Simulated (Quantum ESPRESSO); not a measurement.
Runs of Quantum ESPRESSO 7.5 on AlIr. The structure is cubic, space group Pm-3m (No. 221). The conventional cell has a = 2.995 Å, b = 2.995 Å, c = 2.995 Å, α = 90.00°, β = 90.00°, γ = 90.00°. Ir (site symmetry m-3m) has 8 Al at 2.59 Å as nearest neighbours. Al (site symmetry m-3m) is surrounded by 8 Ir at 2.59 Å. The cell comes from a database or a generator and needn't be the stable form of this composition.

```tsv
task	level	potentials or basis	k mesh	cutoff (eV)	SCF threshold	form of the LDA correlation	symmetry	gap on the mesh (eV)	pressure (GPa)	V0 of scaled cells (Å³/atom)	B0 (GPa)
equation of state	PBEsol	PseudoDojo 0.4.1 SR PBE standard	9 × 9 × 9	925	4e-10 Ry	-	-	-	-	(a)	246
band structure	LDA	PseudoDojo 0.4.1 SR LDA standard	9 × 9 × 9	762	4e-10 Ry	PW92	-	none	-7.7	-	-
equation of state	r2SCAN	SG15 PBE 1.2	7 × 7 × 7	1020	1e-08 Ry	-	off	-	-	(b)	252
band structure	PBEsol	PseudoDojo 0.4.1 SR PBE standard	9 × 9 × 9	925	4e-10 Ry	-	-	none	-0.7	-	-
```

Alike in all rows: no spin polarisation; cell as given; smearing fermi-dirac 0.05 eV.

**Question.** Estimate the missing entries.

**Answer.** (a) 13.39; (b) 13.42.

Caveats: the potentials were made for another functional, which shifts forces and pressure (some runs); spin-orbit coupling is left out, which moves the levels of the heavy elements (some runs).

A k mesh can miss the band edges, and the runs leave out spin-orbit coupling on Ir.

A gap of «none» marks a metal or a gap under the smearing width.

Wall-clock times with 2 atoms in the input: LDA band structure, 25 s; PBEsol band structure, 42 s; PBEsol equation of state, 80 s; r2SCAN equation of state, 20 min. They ran on one thread of Arm Neoverse V1. Launch command of the longest: `OMP_NUM_THREADS=1 pw.x -in pw.in > pw.out`. Each time covers all that its run computed. The hosts were shared with other jobs, which can slow a run.
